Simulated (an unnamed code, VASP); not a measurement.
Two plane-wave programs on AgBr

```
Ag Br
1.0
     3.60407    0.00000    0.00000
     0.00000    3.60407    0.00000
     0.00000    0.00000    3.60407
Ag Br
1 1
Direct
  0.00000 0.00000 0.00000
  0.50000 0.50000 0.50000
```

Measurements of this composition are mostly on another form, of space group No. 225.

Alike in both runs: task single point; functional PBE; dispersion D3(BJ); k mesh 14 × 14 × 14; occupations gaussian, width 0.15 eV; no spin polarisation.

|  | VASP | unnamed code |
| --- | --- | --- |
| version | VASP 6.6.1 | unnamed code |
| potentials or method | VASP PAW PBE potentials, release 64 (Ag, Br) | scalar-relativistic, plane waves, PAW |
| plane-wave cutoff (eV) | 520 | 420 |
| valence electrons in the cell | 18 | 26 |

```tsv
	VASP	unnamed code	unnamed code less VASP
gap on the k mesh at the Fermi level (eV)	none	none	-
pressure (GPa)	-2.8	-2.7	+0.04
```

A gap of «none» marks a metal or a gap that the smearing closes. With one functional, cell and mesh, what is left measures potentials, basis and numerics. The two sets of potentials don't hold the same shells in valence.

Caveats: pairwise dispersion overbinds metals, which lowers pressure and volume.

Cost of the runs:

|  | VASP | unnamed code |
| --- | --- | --- |
| wall time | not given | 5.7 s |
| run on | 1 core | 1 thread |
| processor | AMD EPYC 7R13 (Zen 3) | not recorded |
| launch command | `mpirun -np 1 vasp_std > vasp.out` | `dft run input.yaml --threads 1 --pin off --max-ram 1228MiB --backend cpu --events-out ev --progress --plain --runs-dir out` |

Each run was timed once on a shared host, so it is rough. A run may also have computed things that aren't shown. The unnamed code was a development build. These times show the scale of the cost.
